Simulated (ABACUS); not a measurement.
**CaP2Ru2: equation of state with PBE**

CaP2Ru2:

```xyz
5
Lattice="-2.0233 2.0233 4.9637 2.0233 -2.0233 4.9637 2.0233 2.0233 -4.9637" Properties=species:S:1:pos:R:3 pbc="T T T"
Ru    2.0233    0.0000    2.4818
Ru    0.0000    2.0233    2.4818
Ca    0.0000    0.0000    0.0000
P     0.0000    0.0000    3.6164
P     0.0000    0.0000    6.3109
```

The cell is a database's computed one.

```
Program                                       : ABACUS 3.10.1
Task                                          : equation of state
Functional                                    : PBE
Potentials or basis                           : PseudoDojo NC SR 0.4.1 PBE standard
Cutoff                                        : 1143 eV
Density cutoff                                : 4572 eV
Basis                                         : plane waves
k mesh                                        : 9 × 9 × 9
Occupations                                   : fermi-dirac, width 0.05 eV
Spin                                          : no spin polarisation
Radial cutoff of the potentials (pseudo_rcut) : 10 bohr
SCF threshold on the density                  : 1e-08
Max SCF steps                                 : 100
Eigensolver                                   : dav
Mixing                                        : broyden
Mixing share                                  : 0.7
Symmetry key                                  : 1
```

```json
{"Equilibrium volume": "16.54 Å³/atom", "Bulk modulus at fixed shape and positions": "155 GPa", "Pressure derivative of the bulk modulus": "4.7"}
```

Energy against volume, from the lowest point:
| volume (Å³/atom) | energy (meV/atom) |
| --- | --- |
| 15.281 | 53.34 |
| 15.606 | 28.12 |
| 15.931 | 11.41 |
| 16.256 | 2.30 |
| 16.581 | 0.00 |
| 16.906 | 3.78 |
| 17.231 | 12.99 |

All runs of the series together: 8.8 min on 4 threads of AMD EPYC 9R45 96-Core Processor (Zen 5) (shared host).

Caveat: the cell was scaled at fixed shape and fractional positions, which overstates the stiffness of a crystal with free parameters, most of all of layers and chains.
